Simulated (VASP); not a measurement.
# ZnSe (Stilleite) (F-43m) in VASP: notebook

Aim: see how the results for ZnSe (Stilleite) move with the level of theory and the settings. Levels: PBE, LDA, r2SCAN. Tasks: band structure.

Everything below comes from runs of VASP 6.6.1. Logs are shortened: lines on timing, memory, paths and dates and some standing lists are left out, and cuts for length are marked.

**Measured values to compare with.**

From “Alloy Disordering Effects on the Thermal Conductivity and Energy Gap Temperature Dependence of Cd1−xZnxSe Ternary Crystals Grown by the Bridgman Method”, 2023, pmc:10253836, for a bulk crystal of ZnSe at 300 K: band gap 2.695 ± 0.003 eV (an exciton energy, a little under the gap).

The runs below are set against these values where they give the same quantity.

### Step 1. The structure

The structure is cubic, space group F-43m (No. 216). The conventional cell has a = 5.641 Å, b = 5.641 Å, c = 5.641 Å, α = 90.00°, β = 90.00°, γ = 90.00°. Zn (site symmetry -43m) has 4 Se at 2.44 Å as nearest neighbours. Se (site symmetry -43m) has 4 Zn at 2.44 Å as nearest neighbours.

### Step 2. Band structure, PBE

The input, INCAR:

```
PREC = Accurate
ENCUT = 520
EDIFF = 1E-6
ISMEAR = 0
SIGMA = 0.03
LREAL = F
LASPH = T
NELM = 80
ALGO = Normal
ISIF = 2
LWAVE = F
LCHARG = F
GGA = PE
```

The input, KPOINTS:

```
Automatic mesh
0
Gamma
  8 8 8
```

The input, POSCAR:

```
ZnSe                                    
1.0
    0.0000000000      2.8206646090      2.8206646090
    2.8206646090      0.0000000000      2.8206646090
    2.8206646090      2.8206646090      0.0000000000
  Zn              Se            
     1     1
Direct
     0.0000000000000000    0.0000000000000000    0.0000000000000000
     0.2500000000000000    0.2500000000000000    0.2500000000000000
```

The input, KPOINTS_OPT:

```
explicit points
302
Reciprocal
 0.0000000000  0.0000000000  0.0000000000 1
 0.0263157895  0.0000000000  0.0263157895 1
 0.0526315789  0.0000000000  0.0526315789 1
 0.0789473684  0.0000000000  0.0789473684 1
 0.1052631579  0.0000000000  0.1052631579 1
 0.1315789474  0.0000000000  0.1315789474 1
[... 294 lines left out ...]
 0.5111620100  0.0223240200  0.5111620100 1
 0.4888379900 -0.0223240200  0.4888379900 1
```

Potentials or basis: VASP PAW PBE potentials, release 64 (Zn, Se).

The run is started by

```sh
$ cat potpaw_PBE.64/Zn/POTCAR potpaw_PBE.64/Se/POTCAR > POTCAR
$ mpirun -np 1 vasp_std > vasp.out
```

OUTCAR:

```text
PREC = Accurate
   ENCUT = 520
   EDIFF = 1E-6
   ISMEAR = 0
   LREAL = F
   LASPH = T
   NELM = 80
   ISIF = 2
   GGA = PE

 ion  position               nearest neighbor table
   1  0.000  0.000  0.000-   2 2.44   2 2.44   2 2.44   2 2.44
   2  0.250  0.250  0.250-   1 2.44   1 2.44   1 2.44   1 2.44

  LATTYP: Found a face centered cubic cell.
 ALAT       =     5.6413292180

  Lattice vectors:

 A1 = (   0.0000000000,   2.8206646090,   2.8206646090)
 A2 = (   2.8206646090,   0.0000000000,   2.8206646090)
 A3 = (   2.8206646090,   2.8206646090,   0.0000000000)

Analysis of symmetry for initial positions (statically):
=====================================================================
 Subroutine PRICEL returns:
 Original cell was already a primitive cell.

 Routine SETGRP: Setting up the symmetry group for a
 face centered cubic supercell.

 Subroutine GETGRP returns: Found 24 space group operations
 (whereof 24 operations were pure point group operations)
 out of a pool of 48 trial point group operations.

The static configuration has the point symmetry T_d .

Analysis of symmetry for dynamics (positions and initial velocities):
=====================================================================
 Subroutine PRICEL returns:
 Original cell was already a primitive cell.

 Routine SETGRP: Setting up the symmetry group for a
 face centered cubic supercell.

 Subroutine GETGRP returns: Found 24 space group operations
 (whereof 24 operations were pure point group operations)
 out of a pool of 48 trial point group operations.

The dynamic configuration has the point symmetry T_d .

 Subroutine INISYM returns: Found 24 space group operations
 (whereof 24 operations are pure point group operations),
 and found     1 'primitive' translations

----------------------------------------------------------------------------------------

                                     Primitive cell

  volume of cell :      44.8833

  direct lattice vectors                    reciprocal lattice vectors
     0.000000000  2.820664609  2.820664609    -0.177263188  0.177263188  0.177263188
     2.820664609  0.000000000  2.820664609     0.177263188 -0.177263188  0.177263188
     2.820664609  2.820664609  0.000000000     0.177263188  0.177263188 -0.177263188

  length of vectors
     3.989022145  3.989022145  3.989022145     0.307028847  0.307028847  0.307028847

  position of ions in fractional coordinates (direct lattice)
     0.000000000  0.000000000  0.000000000
     0.250000000  0.250000000  0.250000000

  ion indices of the primitive-cell ions
   primitive index   ion index
                 1           1
                 2           2

----------------------------------------------------------------------------------------

 KPOINTS: Automatic mesh

Automatic generation of k-mesh.
 Grid dimensions read from file:
 generate k-points for:    8    8    8

 Generating k-lattice:

  Cartesian coordinates                     Fractional coordinates (reciprocal lattice)
    -0.022157898  0.022157898  0.022157898     0.125000000  0.000000000  0.000000000
     0.022157898 -0.022157898  0.022157898     0.000000000  0.125000000  0.000000000
     0.022157898  0.022157898 -0.022157898     0.000000000  0.000000000  0.125000000

  Length of vectors
     0.038378606  0.038378606  0.038378606

  Shift w.r.t. Gamma in fractional coordinates (k-lattice)
     0.000000000  0.000000000  0.000000000

 Subroutine IBZKPT returns following result:
 ===========================================

 Found     29 irreducible k-points:

 Following reciprocal coordinates:
            Coordinates               Weight
  0.000000  0.000000  0.000000      1.000000
  0.125000  0.000000  0.000000      8.000000
  0.250000  0.000000  0.000000      8.000000
  0.375000  0.000000  0.000000      8.000000
  0.500000  0.000000  0.000000      4.000000
  0.125000  0.125000  0.000000      6.000000
[... 16 lines left out ...]
  0.500000  0.250000  0.125000     48.000000
 -0.375000  0.250000  0.125000     24.000000
 [... further k-points ...]
   k-points           NKPTS =     29   k-points in BZ     NKDIM =     29   number of bands    NBANDS=     13
   number of dos      NEDOS =    301   number of ions     NIONS =      2
   total plane-waves  NPLWV =  27000
   dimension x,y,z NGX =    30 NGY =   30 NGZ =   30
   dimension x,y,z NGXF=    60 NGYF=   60 NGZF=   60
   ions per type =               1   1
   NGX,Y,Z   is equivalent  to a cutoff of  12.50, 12.50, 12.50 a.u.
   NGXF,Y,Z  is equivalent  to a cutoff of  25.01, 25.01, 25.01 a.u.
 SYSTEM =  unknown system
   PREC   = accura    normal or accurate (medium, high low for compatibility)
   ISTART =      0    job   : 0-new  1-cont  2-samecut
   ICHARG =      2    charge: 1-file 2-atom 10-const
   ISPIN  =      1    spin polarized calculation?
   LNONCOLLINEAR =      F non collinear calculations
   LSORBIT =      F    spin-orbit coupling
   LASPH  =      T    aspherical Exc in radial PAW
   ENCUT  =  520.0 eV  38.22 Ry    6.18 a.u.   7.42  7.42  7.42*2*pi/ulx,y,z
   NELM   =     80;   NELMIN=  2; NELMDL= -5     # of ELM steps
   EDIFF  = 0.1E-05   stopping-criterion for ELM
   LREAL  =      F    real-space projection
   EDIFFG = 0.1E-04   stopping-criterion for IOM
   NSW    =      0    number of steps for IOM
   IBRION =     -1    ionic relax: 0-MD 1-quasi-New 2-CG
   NFREE  =      0    steps in history (QN), initial steepest desc. (CG)
   ISIF   =      2    stress and relaxation
   ISYM   =      2    0-nonsym 1-usesym 2-fastsym
   POTIM  = 0.5000    time-step for ionic-motion
   TEBEG  =    0.0;   TEEND  =   0.0 temperature during run
   PSTRESS=    0.0 pullay stress
   NELECT =      18.0000    total number of electrons
   NUPDOWN=      -1.0000    fix difference up-down
   EMIN   =  10.00;   EMAX   =-10.00  energy-range for DOS
   EFERMI =   0.00;   METHOD = LEGACY
   ISMEAR =     0;   SIGMA  =   0.03  broadening in eV -4-tet -1-fermi 0-gaus
   EFERMI_NEDOS =   21; number of points for ismear=-14 and -15
   IALGO  =     38    algorithm
   IMIX   =      4    mixing-type and parameters
     AMIX     =   0.40;   BMIX     =  1.00
     AMIX_MAG =   1.60;   BMIX_MAG =  1.00
  volume/ion in A,a.u.               =      22.44       151.44
  Fermi-wavevector in a.u.,A,eV,Ry     =   1.207269  2.281408 19.830486  1.457500
  Thomas-Fermi vector in A             =   2.342912
   LORBIT       =      0    0 simple, 1 ext, 2 COOP (PROOUT), +10 PAW based schemes
   GGA     = PE    functional components
   LHFCALC =     F    Hartree Fock is set to
   AEXX    =    0.0000 exact exchange contribution
   IVDW    =     0    specifies the selected vdW correction
   LEPSILON=     F    determine dielectric tensor
   LRPA    =     F    only Hartree local field effects (RPA)
 non-spin polarized calculation
 Gauss-broadening in eV      SIGMA  =   0.03
  energy-cutoff  :      520.00
  volume of cell :       44.88
 maximum number of plane-waves:      1243
 NGX is ok and might be reduce to    30
   NGX = 15   NGY = 15   NGZ = 15

 number of electron      18.0000001 magnetization

 Free energy of the ion-electron system (eV)
  ---------------------------------------------------
  ext. energy  EPLUGINS =         0.00000000
  ---------------------------------------------------
  free energy    TOTEN  =        -6.00901817 eV

  energy without entropy =       -6.00901817  energy(sigma->0) =       -6.00901817

 E-fermi :   1.9135     XC(G=0):  -9.3855

 val. band max:        1.7338455225   @ k =   0.0000   0.0000   0.0000
 cond. band min:       3.0807667516   @ k =   0.0000   0.0000   0.0000
 fundamental gap:      1.3469212291
 Fermi energy:         1.9135076363

 k-point     1 :       0.0000    0.0000    0.0000
  band No.  band energies     occupation
      1     -11.6159      2.00000
      2      -4.8640      2.00000
      3      -4.8640      2.00000
      4      -4.8640      2.00000
      5      -4.4815      2.00000
      6      -4.4815      2.00000
      7       1.7338      2.00000
      8       1.7338      2.00000
      9       1.7338      2.00000
     10       3.0808      0.00000
     11       7.5294      0.00000
     12       7.5294      0.00000
     13       7.5294      0.00000

 k-point     2 :       0.1250    0.0000    0.0000
  band No.  band energies     occupation
      1     -11.5125      2.00000
      2      -4.8579      2.00000
      3      -4.8477      2.00000
      4      -4.8477      2.00000
      5      -4.4829      2.00000
      6      -4.4829      2.00000
      7       0.4069      2.00000
      8       1.5778      2.00000
      9       1.5778      2.00000
     10       4.0624      0.00000
     11       7.4845      0.00000
     12       7.7881      0.00000
     13       7.7881      0.00000

 k-point     3 :       0.2500    0.0000    0.0000
  band No.  band energies     occupation
      1     -11.2435      2.00000
      2      -4.8117      2.00000
      3      -4.8117      2.00000
      4      -4.8040      2.00000
      5      -4.4814      2.00000
      6      -4.4814      2.00000
      7      -1.3489      2.00000
      8       1.2451      2.00000
      9       1.2451      2.00000
     10       4.5181      0.00000
     11       8.1709      0.00000
     12       8.1709      0.00000
     13       8.3428      0.00000
[... 305 lines left out ...]
 k-point    23 :       0.5000    0.2500    0.1250
  band No.  band energies     occupation
      1     -10.7797      2.00000
      2      -4.7675      2.00000
      3      -4.7340      2.00000
      4      -4.6015      2.00000
      5      -4.4690      2.00000
      6      -4.4168      2.00000
      7      -2.6719      2.00000
      8      -0.5885      2.00000
      9       0.4189      2.00000
     10       6.0372      0.00000
     11       7.2902      0.00000
     12       8.4503      0.00000
     13      10.0133      0.00000

 k-point    24 :      -0.3750    0.2500    0.1250
  band No.  band energies     occupation
      1     -10.6669      2.00000
      2      -4.7585      2.00000
      3      -4.7190      2.00000
      4      -4.5156      2.00000
      5      -4.4744      2.00000
      6      -4.2658      2.00000
      7      -3.2384      2.00000
      8      -0.7238      2.00000
      9       0.2343      2.00000
     10       6.0031      0.00000
     11       7.2702      0.00000
     12       9.1786      0.00000
     13      10.4493      0.00000

 [... further k-points ...]
[... 5 lines left out ...]
  --------------------------------------------------------------------------------------
  -------------------------------------------------------------------------------------
  Total        0.9301027      0.9301027      0.9301027      0.0000000      0.0000000     -0.0000000
  in kB       33.2014581     33.2014581     33.2014581      0.0000000      0.0000000     -0.0000000
  external PRESSURE =      33.2014581 kB  Pullay stress =       0.0000000 kB

 VOLUME and BASIS-vectors are now :
 -----------------------------------------------------------------------------
  energy-cutoff  :      520.00
  volume of cell :       44.88
      direct lattice vectors                 reciprocal lattice vectors
     0.000000000  2.820664609  2.820664609    -0.177263188  0.177263188  0.177263188
     2.820664609  0.000000000  2.820664609     0.177263188 -0.177263188  0.177263188
     2.820664609  2.820664609  0.000000000     0.177263188  0.177263188 -0.177263188

 POSITION                                       TOTAL-FORCE (eV/Angst)
 -----------------------------------------------------------------------------------
      0.00000      0.00000      0.00000         0.000000      0.000000      0.000000
      1.41033      1.41033      1.41033        -0.000000     -0.000000     -0.000000
 -----------------------------------------------------------------------------------
    total drift:                               -0.000000     -0.000000     -0.000000

  FREE ENERGIE OF THE ION-ELECTRON SYSTEM (eV)
  ---------------------------------------------------
  free  energy   TOTEN  =        -6.0090181736 eV

  energy  without entropy=       -6.0090181736  energy(sigma->0) =       -6.00901817
```

It took 42 s on 1 thread of Intel Xeon 6975P-C (Granite Rapids), shared host; peak memory 0.18 GiB.

What came out:

* Free energy: -6.0090 eV
* Pressure: 3.3 GPa
* Band gap on the k mesh: 1.35 eV, direct
* Band gap along the path: 1.35 eV, direct

Levels at the corners of the path, in eV from the valence-band top:
```
point  band 5  band 6  band 7  band 8  band 9  band 10  band 11  band 12  band 13
    Γ   -6.21   -6.21    0.00    0.00    0.00     1.35     5.80     5.80     5.80
    X   -6.16   -6.03   -4.81   -2.24   -2.24     2.95     3.46    10.84    11.34
    X   -6.16   -6.03   -4.81   -2.24   -2.24     2.95     3.46    10.85    11.34
    W   -6.25   -5.90   -4.75   -2.82   -2.73     5.48     5.62     7.00     7.70
    W   -6.25   -5.90   -4.75   -2.82   -2.73     5.48     5.62     7.00     7.70
    K   -6.19   -5.94   -4.79   -3.16   -1.83     3.57     5.63     9.09     9.32
    K   -6.19   -5.94   -4.79   -3.16   -1.83     3.57     5.63     9.09     9.32
    Γ   -6.21   -6.21    0.00    0.00    0.00     1.35     5.80     5.80     5.80
    Γ   -6.21   -6.21    0.00    0.00    0.00     1.35     5.80     5.80     5.80
    L   -6.20   -6.05   -5.32   -0.89   -0.89     2.57     6.38     6.38     8.62
    L   -6.20   -6.05   -5.32   -0.89   -0.89     2.57     6.38     6.38     8.62
    U   -6.19   -5.94   -4.79   -3.16   -1.83     3.57     5.63     9.09     9.32
    U   -6.19   -5.94   -4.79   -3.16   -1.83     3.57     5.63     9.09     9.32
    W   -6.25   -5.90   -4.75   -2.82   -2.73     5.48     5.62     7.00     7.70
    W   -6.25   -5.90   -4.75   -2.82   -2.73     5.48     5.62     7.00     7.70
    L   -6.20   -6.05   -5.32   -0.89   -0.89     2.57     6.38     6.38     8.62
    L   -6.20   -6.05   -5.32   -0.89   -0.89     2.57     6.38     6.38     8.62
    K   -6.19   -5.94   -4.79   -3.16   -1.83     3.57     5.63     9.09     9.32
    U   -6.19   -5.94   -4.79   -3.16   -1.83     3.57     5.63     9.09     9.32
    X   -6.16   -6.03   -4.81   -2.24   -2.24     2.95     3.46    10.84    11.34
```

### Step 3. Band structure, LDA

Changes to INCAR since step 2:

```diff
@@ -12,2 +12 @@
 LCHARG = F
-GGA = PE
```

KPOINTS is that of step 2.

POSCAR is that of step 2.

KPOINTS_OPT is that of step 2.

Potentials or basis: VASP PAW LDA potentials, release 64 (Zn, Se).

The run is started by

```sh
$ cat potpaw_LDA.64/Zn/POTCAR potpaw_LDA.64/Se/POTCAR > POTCAR
$ mpirun -np 1 vasp_std > vasp.out
```

It took 38 s on 1 thread of Intel Xeon 6975P-C (Granite Rapids), shared host; peak memory 0.17 GiB.

It converged, with:

```yaml
Free_energy: -7.3610 eV
Pressure: -2.3 GPa
Band_gap_on_the_k_mesh: 1.13 eV, direct
Band_gap_along_the_path: 1.13 eV, direct
```

Levels at the corners of the path, in eV from the valence-band top:
```tsv
point	band 7	band 8	band 9	band 10	band 11	band 12
Γ	0.00	0.00	0.00	1.13	5.70	5.70
X	-4.89	-2.25	-2.25	2.78	3.32	10.62
X	-4.89	-2.25	-2.25	2.78	3.32	10.62
W	-4.81	-2.86	-2.77	5.34	5.52	6.84
W	-4.81	-2.86	-2.77	5.34	5.52	6.84
K	-4.85	-3.20	-1.85	3.42	5.51	8.93
K	-4.85	-3.20	-1.85	3.42	5.51	8.93
Γ	0.00	0.00	0.00	1.13	5.70	5.70
Γ	0.00	0.00	0.00	1.13	5.70	5.70
L	-5.38	-0.90	-0.90	2.40	6.28	6.28
L	-5.38	-0.90	-0.90	2.40	6.28	6.28
U	-4.85	-3.20	-1.85	3.42	5.51	8.93
U	-4.85	-3.20	-1.85	3.42	5.51	8.93
W	-4.81	-2.86	-2.77	5.34	5.52	6.84
W	-4.81	-2.86	-2.77	5.34	5.52	6.84
L	-5.38	-0.90	-0.90	2.40	6.28	6.28
L	-5.38	-0.90	-0.90	2.40	6.28	6.28
K	-4.85	-3.20	-1.85	3.42	5.51	8.93
U	-4.85	-3.20	-1.85	3.42	5.51	8.93
X	-4.89	-2.25	-2.25	2.78	3.32	10.62
```

### Step 4. Band structure, r2SCAN

Changes to INCAR since step 3:

```diff
@@ -12 +12,3 @@
 LCHARG = F
+METAGGA = R2SCAN
+LMIXTAU = T
```

KPOINTS is that of step 3.

POSCAR is that of step 3.

KPOINTS_OPT is that of step 3.

Potentials or basis: VASP PAW PBE potentials, release 64 (Zn, Se).

The run is started by

```sh
$ cat potpaw_PBE.64/Zn/POTCAR potpaw_PBE.64/Se/POTCAR > POTCAR
$ mpirun -np 1 vasp_std > vasp.out
```

Run time: 2.7 min. Hardware: 1 thread of Intel Xeon 6975P-C (Granite Rapids), shared host; peak memory 0.18 GiB.

The run converged. Its results:

```yaml
Free_energy: -24.9075 eV
Pressure: 1.0 GPa
Band_gap_on_the_k_mesh: 1.93 eV, direct
Band_gap_along_the_path: 1.93 eV, direct
```

Levels at the corners of the path, in eV from the valence-band top:
| point | band 6 | band 7 | band 8 | band 9 | band 10 | band 11 | band 12 | band 13 |
| --- | --- | --- | --- | --- | --- | --- | --- | --- |
| Γ | -6.32 | 0.00 | 0.00 | 0.00 | 1.93 | 6.31 | 6.31 | 6.31 |
| X | -6.14 | -4.85 | -2.28 | -2.28 | 3.30 | 3.87 | 11.62 | 12.17 |
| X | -6.14 | -4.85 | -2.28 | -2.28 | 3.30 | 3.87 | 11.62 | 12.17 |
| W | -6.01 | -4.78 | -2.88 | -2.77 | 5.83 | 6.14 | 7.62 | 8.21 |
| W | -6.01 | -4.78 | -2.88 | -2.77 | 5.83 | 6.14 | 7.62 | 8.21 |
| K | -6.05 | -4.82 | -3.21 | -1.87 | 3.98 | 6.09 | 9.69 | 9.95 |
| K | -6.05 | -4.82 | -3.21 | -1.87 | 3.98 | 6.09 | 9.69 | 9.95 |
| Γ | -6.32 | 0.00 | 0.00 | 0.00 | 1.93 | 6.31 | 6.31 | 6.31 |
| Γ | -6.32 | 0.00 | 0.00 | 0.00 | 1.93 | 6.31 | 6.31 | 6.31 |
| L | -6.16 | -5.40 | -0.90 | -0.90 | 3.08 | 6.86 | 6.86 | 9.11 |
| L | -6.16 | -5.40 | -0.90 | -0.90 | 3.08 | 6.86 | 6.86 | 9.11 |
| U | -6.05 | -4.82 | -3.21 | -1.87 | 3.98 | 6.09 | 9.69 | 9.95 |
| U | -6.05 | -4.82 | -3.21 | -1.87 | 3.98 | 6.09 | 9.69 | 9.95 |
| W | -6.01 | -4.78 | -2.88 | -2.77 | 5.83 | 6.14 | 7.62 | 8.21 |
| W | -6.01 | -4.78 | -2.88 | -2.77 | 5.83 | 6.14 | 7.62 | 8.21 |
| L | -6.16 | -5.40 | -0.90 | -0.90 | 3.08 | 6.86 | 6.86 | 9.11 |
| L | -6.16 | -5.40 | -0.90 | -0.90 | 3.08 | 6.86 | 6.86 | 9.11 |
| K | -6.05 | -4.82 | -3.21 | -1.87 | 3.98 | 6.09 | 9.69 | 9.95 |
| U | -6.05 | -4.82 | -3.21 | -1.87 | 3.98 | 6.09 | 9.69 | 9.95 |
| X | -6.14 | -4.85 | -2.28 | -2.28 | 3.30 | 3.87 | 11.62 | 12.17 |

Caveat: the PAW data sets were made with another functional, which shifts forces and pressure a little.

(Continued in part 2 of 2.)
